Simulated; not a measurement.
One input on several machines: G0W0 on PBE, BaO (P6_3/mmc)

The runs below are of the program on an Arm Neoverse N1 node (56 of its 64 cores, memory capped at 64 GiB); a node with four NVIDIA GB300 Max-Q cards and 144 Grace (Neoverse V2) cores; a node with four NVIDIA GB200 cards and 144 Grace (Neoverse V2) cores; a node with eight NVIDIA H100 80GB cards and 96 AMD EPYC 7R13 cores; an Intel Xeon 6975P-C node (Granite Rapids, 96 cores, 192 hardware threads, 360 GiB), one at a time and with no other job on the machine; times are wall-clock times from launch to exit. Times and memory are rounded to two significant figures, and ratios are formed from the unrounded values. A row is a single run, so small differences between rows aren't established. System services beside the runs took up to 4 cores (rounded up). Runs with a thread on every core shared the cores with them. Precision is the program's default, which can work at lower precision in parts of a run. Card memory is the largest of readings taken every 0.4 s, so short peaks can be missed, and it isn't given for runs under about 3 s. It shows what a run took, which needn't be the least that it can run in: the program holds more work at once where threads and free memory allow.

Commands are shown without the flags for output files and display.

```
atoms                                                              : 4
valence electrons                                                  : 32
cell volume                                                        : 84.03 Å³
cutoff (chosen by the program)                                     : 420 eV
k mesh                                                             : 6×6×3
k points solved                                                    : 14
symmetry operations used (translations within a supercell counted) : 24
plane waves at Γ                                                   : 1631
dense FFT grid                                                     : 27×27×45
bands at the start                                                 : 20
spin                                                               : none
first density                                                      : atoms corrected by the program's trained network
```

Input:

```yaml
crystal:
  lattice:
    - [3.818633, 0.000000, 0.000000]
    - [-1.909317, 3.307034, 0.000000]
    - [0.000000, 0.000000, 6.654199]
  atoms:
    - { symbol: Ba, position: [0.333333, 0.666667, 0.250000] }
    - { symbol: Ba, position: [0.666667, 0.333333, 0.750000] }
    - { symbol: O, position: [0.000000, 0.000000, 0.500000] }
    - { symbol: O, position: [0.000000, 0.000000, 0.000000] }
kpoints:
  mp_grid: { grid: [6, 6, 3] }
hamiltonian:
  xc: pbe
scf:
  occupations: { method: fixed }
gw: { n_empty_bands: 136, ecut_chi: 80, qp_bands: [v2, c2], qp_kpoints: band_edges, screening: { model: godby_needs } }
```

| machine share | command | wall time | SCF clock | outside it | CPU time | SCF iterations | threads | the cards share | host memory (GiB) | fullest card (GiB) |
| --- | --- | --- | --- | --- | --- | --- | --- | --- | --- | --- |
| 1 × GB200 | dft run input.yaml --backend cuda --devices 1 | 7.4 s | 5.9 s | 1.4 s | 7.1 min | 6 | 144 |  | 1.8 | 10 |
| 1 × GB300 | dft run input.yaml --backend cuda --devices 1 | 8.1 s | 6.8 s | 1.3 s | 6.5 min | 6 | 144 |  | 2.1 | 10 |
| 1 × H100 | dft run input.yaml --backend cuda --devices 1 | 6.8 s | 4.9 s | 1.9 s | 3.8 min | 6 | 96 |  | 1.6 | 9.2 |
| 2 × H100 | dft run input.yaml --backend cuda --devices 2 | 6.8 s | 4.3 s | 2.4 s | 4.2 min | 6 | 2×48 | k points | 1.8 | 4.9 |
| 4 × GB300 | dft run input.yaml --backend cuda --devices 4 | 9.4 s | 5.3 s | 4.1 s | 6.6 min | 6 | 4×36 | k points | 3.5 | 4.3 |
| 56 threads, Neoverse N1 | taskset -c 8-63 dft run input.yaml --backend cpu --max-ram 64GiB | 10 s | 9.6 s | 0.35 s | 5.4 min | 6 | 56 |  | 1.1 |  |
| 96 threads, Xeon 6975P-C | dft run input.yaml --backend cpu | 5.1 s | 4.8 s | 0.28 s | 6.4 min | 6 | 96 |  | 1.3 |  |

The SCF clock is the program's own. It runs from the start of the first SCF loop to the final result and holds forces, stress, later SCFs and response steps. Outside it lie start-up, exit and the set-up ahead of the first loop, which depends on the cell and the method.

SCF iterations are those that the program logged, summed over all steps and exchange cycles of a run; an SCF made in search of a lower state can go uncounted; response, GW and RPA loops aren't counted. The k points are those of the first SCF; band paths, strained cells and response steps solve further ones. The cost of G0W0 and RPA follows the typed screening cutoff, the k mesh and, for G0W0, the empty bands and states asked. These weren't tested for convergence, so a converged result can cost much more.

Threads written as a×b are a pools of b host workers, as the log lists them; the log's own count of threads can differ.

The machines don't compute alike at the default precision: the logs show emulated matrix products on GB200 and GB300, and some doubles held as pairs of floats on GB300.

The runs on cards also kept host threads busy (see the CPU time), so differences between cards can come from their hosts too.

Among these rows the slowest by wall time (56 threads, Neoverse N1) takes 2.0 times as long as the fastest (96 threads, Xeon 6975P-C). Up to 44 % of a wall time lies outside the SCF clock (4 × GB300), so the wall times show the speed at the clocked work only in part. On the SCF clock alone the slowest (56 threads, Neoverse N1) takes 2.2 times as long as the fastest (2 × H100).

**Question.** How long does the same input take on 4 × GB200 (dft run input.yaml --backend cuda --devices 4)?

**Answer.** 9.0 s, in 6 SCF iterations, 1.2 times the time on 1 × GB200; peak host memory 3.0 GiB, 4.3 GiB on the fullest card. Of the wall time 5.2 s is on the SCF clock and 3.8 s outside. On the SCF clock alone it is 0.88 times that on 1 × GB200 (5.2 s against 5.9 s). The cards share k points, with 4 pools of 36 host workers by the log's list (its own count of threads can differ).
